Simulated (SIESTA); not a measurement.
The system is HgS.

```xyz
2
Lattice="0.0000 2.9259 2.9259 2.9259 0.0000 2.9259 2.9259 2.9259 0.0000" Properties=species:S:1:pos:R:3 pbc="T T T"
Hg    0.0000    0.0000    0.0000
S     4.3888    4.3888    4.3888
```

Measurements of this composition are mostly on another form, of space group No. 152.

* Program: SIESTA 5.4.2
* Task: single point
* Functional: PBE
* Potentials or basis: PseudoDojo 0.4 standard (PBE files)
* Basis: DZP (energy shift 0.002 Ry)
* Grid cutoff: 800 Ry
* Energy shift: 0.002 Ry
* k mesh: 8 × 8 × 8
* Occupations: fermi-dirac, width 0.05 eV
* Spin: no spin polarisation

On this cell: pressure 5.7 GPa; largest force zero by symmetry; band gap on the k mesh none (metal or under the smearing width).

The same run follows on a disturbed copy (atoms moved at random, drawn with an rms of 0.05 Å):

```xyz
2
Lattice="0.0000 2.9259 2.9259 2.9259 0.0000 2.9259 2.9259 2.9259 0.0000" Properties=species:S:1:pos:R:3 pbc="T T T"
Hg   -0.0273   -0.0091    0.0143
S     4.4087    4.4046    4.3639
```

What changes?

The energy (extrapolated to zero smearing) moves by +4.9 meV/atom; pressure 5.8 GPa; largest force 0.286 eV/Å; band gap on the k mesh none (metal or under the smearing width).

Forces in eV/Å, atoms in the order of the input:
```
Hg   0.211  0.087 -0.171
S   -0.213 -0.087  0.170
```

Stress tensor (GPa, compression positive):
```
 5.72 -0.98  0.55
-0.98  5.79  1.20
 0.55  1.20  5.75
```

Caveats: semicore shells carry a single zeta, which can move pressures by several GPa and volumes by a few percent; the valence orbitals were made in a potential fitted to the semicore shell under them, which widens gaps by tenths of an eV or more; the basis of atomic orbitals isn't converged, which shifts pressures, moduli and gaps.

Timing: of two timed runs behind this (PBE single point; inputs of 2 atoms), the shorter took 20 s of wall time and the longer 21 s, on one thread of Arm Neoverse V1. Launch command of the longer: `siesta HgS.fdf > HgS.out 2>&1`. The hosts were shared, so the times are rough.
